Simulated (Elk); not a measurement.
# SmP: computed DOS

```xyz
2
Lattice="0.0000 2.8800 2.8800 2.8800 0.0000 2.8800 2.8800 2.8800 0.0000" Properties=species:S:1:pos:R:3 pbc="T T T"
Sm    0.0000    0.0000    0.0000
P     2.8800    2.8800    2.8800
```

The geometry is COD entry 9008718, unchecked; take it as a test cell.

Where the f shell is localised, expect the real compound to differ from this run without U.

Runs of this kind can end on a higher state of the open shell or of the magnetic order, so this needn't be the ground state of the method.

No spin–orbit coupling, which matters for the heavy atoms here.

Theory: DFT, PBE, all-electron APW+lo, Dirac cores, scalar-relativistic bands (Elk 11.2.3 with local patches).

Settings: a Γ-centred 10×10×10 k mesh, Fermi–Dirac smearing of 0.0544 eV, R·Kmax = 8 on the mean sphere radius, lmax = 10, spin-polarised from start moments Sm1 up, ending with a cell moment of 5.16 μB; Elk's stock basis has no local orbital for empty d or f shells, so empty levels can lie too high; no run of a second program bears this one out, and levels, gaps and moments can depend on Elk's basis and start.

States per eV and cell, averaged over 0.6 eV, from -9.6 to 6.4 eV, with energies (bin centres) from the Fermi level; empty bins are left out. The partial columns, the largest 5 alone, are parts inside the muffin-tin spheres by angular momentum, or the part between the spheres (interstitial), summed over atoms of an element and both spins.

```
E (eV)  spin-up  spin-down  Sm f  interstitial  Sm d   P p   P s
  -9.4     0.05       0.07  0.00          0.04  0.00  0.00  0.06
  -8.8     0.45       0.65  0.00          0.33  0.03  0.00  0.67
  -8.2     1.13       0.97  0.01          0.59  0.06  0.00  1.33
  -7.6     0.10       0.05  0.00          0.04  0.00  0.00  0.10
  -3.6     0.01       0.00  0.00          0.00  0.00  0.00  0.00
  -3.0     0.23       0.14  0.00          0.20  0.03  0.11  0.00
  -2.4     0.73       0.63  0.03          0.69  0.10  0.42  0.01
  -1.9     0.60       0.66  0.05          0.60  0.09  0.41  0.01
  -1.3     2.48       1.44  0.45          1.53  0.45  1.32  0.01
  -0.7     3.81       1.72  3.03          1.12  0.29  0.99  0.00
  -0.1     7.68       0.56  7.13          0.55  0.16  0.35  0.00
   0.5     1.58       0.04  1.17          0.19  0.09  0.15  0.00
   1.0     0.21       0.06  0.08          0.09  0.04  0.05  0.00
   1.6     0.18       0.21  0.06          0.18  0.10  0.05  0.00
   2.2     0.32       0.55  0.21          0.35  0.22  0.06  0.00
   2.8     0.45       1.62  1.17          0.47  0.30  0.07  0.00
   3.3     0.62       7.26  6.65          0.64  0.43  0.07  0.01
   3.9     0.66       3.23  2.93          0.40  0.42  0.08  0.01
   4.5     0.94       1.06  0.51          0.55  0.72  0.11  0.02
   5.1     1.30       0.91  0.21          0.68  1.06  0.12  0.03
   5.7     1.34       1.27  0.14          0.80  1.30  0.16  0.04
   6.2     1.23       1.45  0.08          0.81  1.36  0.17  0.06
```

(1) Which of the resolved shells contributes most within 0.3 eV of the Fermi level?

(2) Where is the centre of the filled Sm f states between -15 eV and the top of the filled states?

## Answers

(1) Sm f, with 86 % of all states there; P p follows with 4 %.

(2) -0.44 eV from the Fermi level.

Cost: the Elk run behind this (2 atoms in its input) took 3.8 min on one thread (processor not recorded).
